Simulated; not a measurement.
# KF: response to strain

KF is deformed so: z strained by +4 % at fixed volume. What stress and forces result, by LAPW, PAW and all-electron datasets made for the crystal?

Program: an electronic-structure code. Level of theory: DFT r²SCAN, scalar-relativistic. These are calculated values, not measurements.

## (1) Starting point

The structure is cubic, space group Fm-3m (No. 225). Conventional cell: a = 5.309 Å, b = 5.309 Å, c = 5.309 Å, α = 90.00°, β = 90.00°, γ = 90.00°. K (site symmetry m-3m) is surrounded by 6 F at 2.65 Å. F (site symmetry m-3m) has 6 K at 2.65 Å as nearest neighbours.

As a file:

```
CELL_PARAMETERS angstrom
0.00000 2.65441 2.65441
2.65441 0.00000 2.65441
2.65441 2.65441 0.00000
ATOMIC_POSITIONS crystal
K 0.00000 0.00000 0.00000
F 0.50000 0.50000 0.50000
```

Atoms are numbered in the order of the input: K1, F2.

## (2) The deformed structure

Space group Fm-3m before, I4/mmm after.

## (3) LAPW, all electrons

Contents of input.yaml:

```yaml
crystal:
  lattice:
    - [0.0, 2.6028664903, 2.7605899412]
    - [2.6028664903, 0.0, 2.7605899412]
    - [2.6028664903, 2.6028664903, 0.0]
  atoms:
    - { symbol: K, position: [0.0, 0.0, 0.0] }
    - { symbol: F, position: [0.5, 0.5, 0.5] }
kpoints:
  mp_grid: { grid: [9, 9, 9] }
scf:
  occupations: { method: fermi_dirac, width: 0.02 }
hamiltonian:
  xc: r2scan
  pseudopotentials: { kind: all_electron, lapw: { basis_error: 0.00025 } }
output:
  forces: true
  stress: true
  eigenvalues: true
```

Output (excerpt; [...] marks lines left out):

```text
LAPW: plane waves up to 8.105 Å⁻¹, error target 2.5e-4 eV per atom; small_component_spin mean_spin; F in spheres of 1.287 Å, 7 of its electrons in bands, Dirac shells []; K in spheres of 1.316 Å, 17 of its electrons in bands, Dirac shells []
[...]
Pseudopotentials: kind: all_electron
Pseudopotential: K, LAPW, valence charge 17, Koelling and Harmon's equation, gaussian nucleus
Pseudopotential: F, LAPW, valence charge 7, Koelling and Harmon's equation, gaussian nucleus
Functional definition: r2SCAN
[...]
Crystal: 2 atoms, lattice volume = 37.406 Å³
Basis set: ecut = 250.27494933282 eV, 331 PW (Γ), exchange–correlation at level 3
Bands: 16, of which v1, the nominal top of the filled ones, is band 12 counted from 1 (11 counted from 0)
Symmetry: 16 space group operations
Space group: I4/mmm (ITA 139), of the structure as read, at distance tolerance 3.3e-5 Å
k-points: 75 of 729
[...]
SCF iter   1: F=—  HF=-19114.215341 eV  |F-HF|=—  |Δ(HF+E_count)|=         —  Δρ=3.99e-2  dr2=9.67e-1  dr2_τ=4.39e-1  ethr=4.03e-3  ⟨swp⟩=2.0  Hψ=7524  notcnv=0
[...]
the basis was enlarged: its passes take 1.8 MiB over the memory plan, 1 of 1 planned eigensolver slots
[...]
SCF iter   8: F=-19112.848898 eV  HF=-19112.848898 eV  |F-HF|=2.76e-9  |Δ(HF+E_count)|=   3.49e-8  Δρ=1.65e-6  dr2=1.54e-9  dr2_τ=3.14e-10  ethr=4.21e-10  ⟨swp⟩=2.0  Hψ=3676  notcnv=0
[...]
SCF converged after 8 iterations
Free energy (F): -19112.848898 eV
[...]
E sigma→0 (E₀):  -19112.848898 eV
Fermi energy:    4.910041 eV
[...]
--- Forces (eV/Å), atoms counted from 1 ---
  atom   1  K     -0.00000000     0.00000000    -0.00000000
  atom   2  F      0.00000000    -0.00000000    -0.00000000
[...]
--- Stress (GPa, compression-positive) ---
        1.652993       0.000000      -0.000000
        0.000000       1.652993      -0.000000
       -0.000000      -0.000000      -1.802140
  P = ⅓ Tr σ = 0.5013 GPa (5.013 kbar)
--- Band table (eV; the first three rows and the last of 75) ---
  k-point 0: bands = ["-348.0615", "-272.4753", "-272.4685", "-272.4685", "-25.6002", "-18.4000", "-8.0805", "-8.0524", "-8.0524", "1.3512", "1.4389", "1.4389", "8.3244", "12.7102", "13.0607", "13.0607"]
[...]
```

Run time: 14 s. Hardware: 1 thread, shared host.

Result: pressure 0.50 GPa; gap on the k mesh 6.89 eV (an odd mesh misses the zone boundary).

## (4) PAW with frozen cores

input.yaml: that of step 3 with these lines changed.

```diff
@@ -14,3 +14,3 @@
   xc: r2scan
-  pseudopotentials: { kind: all_electron, lapw: { basis_error: 0.00025 } }
+  pseudopotentials: { kind: paw }
 output:
@@ -19 +19,2 @@
   eigenvalues: true
+  efg: { contact_densities: true }
```

Output (excerpt; [...] marks lines left out):

```text
[...]
Pseudopotentials: kind: paw
Pseudopotential: K, paw, valence charge 9, recommended cutoff 500 eV (meta_gga)
Pseudopotential: F, paw, valence charge 7, recommended cutoff 500 eV (meta_gga)
[... 1 set-up line as earlier in the session ...]
[...]
Crystal: 2 atoms, lattice volume = 37.406 Å³
Basis set: ecut = 500 eV, 943 PW (Γ), exchange–correlation on 120×120×108 points (64 copies of the dense FFT grid, shifted against one another)
Bands: 12, of which v1, the nominal top of the filled ones, is band 8 counted from 1 (7 counted from 0)
[... 2 set-up lines as earlier in the session ...]
k-points: 75 of 729
[...]
SCF iter   1: F=—  HF=-2355.135344 eV  |F-HF|=—  |Δ(HF+E_count)|=         —  Δρ=7.45e-3  dr2=1.91e-2  dr2_τ=2.80e-2  ethr=1.77e-3  ⟨swp⟩=6.4  Hψ=6155  notcnv=0
[...]
Fermi energy:    4.552401 eV
[...]
--- Forces (eV/Å), atoms counted from 1 ---
  atom   1  K      0.00000000     0.00000000     0.00000000
  atom   2  F      0.00000000    -0.00000000    -0.00000000
[...]
--- Stress (GPa, compression-positive) ---
        1.672054       0.000000      -0.000000
        0.000000       1.672054      -0.000000
       -0.000000      -0.000000      -1.790046
  P = ⅓ Tr σ = 0.5180 GPa (5.180 kbar)
--- PAW observables at the nuclei: V_zz in 10²¹ V/m², potentials from the cell's mean, atoms counted from 1 ---
  atom   1  K  V_zz =    +1.659381   η = 0.0000   by run symmetry: allowed
            electrostatic potential = -2064.023848 V   contact ρ = 34723.143629 e/Å³
  atom   2  F  V_zz =    +0.835719   η = 0.0000   by run symmetry: allowed
            electrostatic potential = -736.945970 V   contact ρ = 3119.767600 e/Å³
--- Band table (eV; the first three rows and the last of 75) ---
  k-point 0: bands = ["-25.9242", "-18.7519", "-8.4119", "-8.3838", "-8.3838", "0.9945", "1.0827", "1.0827", "7.9649", "12.3512", "12.7017", "12.7017"]
[...]
```

Run time: 6.4 s. Hardware: 1 thread, shared host.

This run gives: pressure 0.52 GPa; gap on the k mesh 6.88 eV (an odd mesh misses the zone boundary); Vzz K1 1.66 (η = 0.00), F2 0.84 (η = 0.00) (10²¹ V/m²).

## (5) Datasets made for this crystal

input.yaml: that of step 4 with these lines changed.

```diff
@@ -14,3 +14,3 @@
   xc: r2scan
-  pseudopotentials: { kind: paw }
+  pseudopotentials: { kind: all_electron, datasets: crystal }
 output:
```

Output (excerpt; [...] marks lines left out):

```text
[...]
[... 1 set-up line as earlier in the session ...]
Pseudopotential: K, paw, valence charge 9, recommended cutoff 280 eV (normal), Koelling and Harmon's equation, gaussian nucleus
Pseudopotential: F, paw, valence charge 7, recommended cutoff 280 eV (normal), Koelling and Harmon's equation, gaussian nucleus
[... 1 set-up line as earlier in the session ...]
[...]
Crystal: 2 atoms, lattice volume = 37.406 Å³
Basis set: ecut = 280 eV, 379 PW (Γ), exchange–correlation on 90×90×81 points (27 copies of the dense FFT grid, shifted against one another)
Bands: 12, of which v1, the nominal top of the filled ones, is band 8 counted from 1 (7 counted from 0)
[... 2 set-up lines as earlier in the session ...]
k-points: 75 of 729
[...]
--- Forces (eV/Å), atoms counted from 1 ---
  atom   1  K      0.00000000     0.00000000     0.00000000
  atom   2  F      0.00000000    -0.00000000    -0.00000000
[...]
--- Stress (GPa, compression-positive) ---
        1.653783       0.000000      -0.000000
        0.000000       1.653783      -0.000000
       -0.000000      -0.000000      -1.803400
  P = ⅓ Tr σ = 0.5014 GPa (5.014 kbar)
--- PAW observables at the nuclei: V_zz in 10²¹ V/m², potentials from the cell's mean, atoms counted from 1 ---
  atom   1  K  V_zz =    +1.626242   η = 0.0000   by run symmetry: allowed
            electrostatic potential = -2064.575839 V   contact ρ = 34750.535752 e/Å³
  atom   2  F  V_zz =    +0.840341   η = 0.0000   by run symmetry: allowed
            electrostatic potential = -737.082490 V   contact ρ = 3120.230971 e/Å³
--- Band table (eV; the first three rows and the last of 75) ---
  k-point 0: bands = ["-25.6002", "-18.4001", "-8.0802", "-8.0522", "-8.0522", "1.3513", "1.4389", "1.4389", "8.3239", "12.7100"]
[...]
```

Wall time 13 s (1 thread, shared host).

Read from it: pressure 0.50 GPa; gap on the k mesh 6.89 eV (an odd mesh misses the zone boundary); Vzz K1 1.63 (η = 0.00), F2 0.84 (η = 0.00) (10²¹ V/m²).

## (6) Side by side

Stress (GPa, compression positive):

| method | xx | yy | zz | yz | xz | xy |
| --- | --- | --- | --- | --- | --- | --- |
| LAPW | 1.65 | 1.65 | -1.80 | 0.00 | 0.00 | 0.00 |
| PAW | 1.67 | 1.67 | -1.79 | 0.00 | 0.00 | 0.00 |
| crystal datasets | 1.65 | 1.65 | -1.80 | 0.00 | 0.00 | 0.00 |

```
          method  pressure (GPa)  gap on the k mesh (eV)  Vzz K1 (10²¹ V/m²)  Vzz F2 (10²¹ V/m²)  SCF cycles, all passes   time
            LAPW            0.50                    6.89                   –                   –                       8   14 s
             PAW            0.52                    6.88                1.66                0.84                       6  6.4 s
crystal datasets            0.50                    6.89                1.63                0.84                       9   13 s
```

## (7) Outcome

| quantity | value |
| --- | --- |
| pressure | LAPW 0.50, PAW 0.52, crystal datasets 0.50 GPa |
| largest shear or deviatoric stress (LAPW) | 2.30 GPa |

**Reading.** The largest part of the stress beyond the pressure is 2.30 GPa in size, in the zz component; the atoms are carried along and not relaxed. No run of the undeformed cell stands beside it, so the pressure holds what the given cell had before the change. PAW: stress within 0.02 GPa of LAPW. Crystal datasets: stress within 0.01 GPa of LAPW.
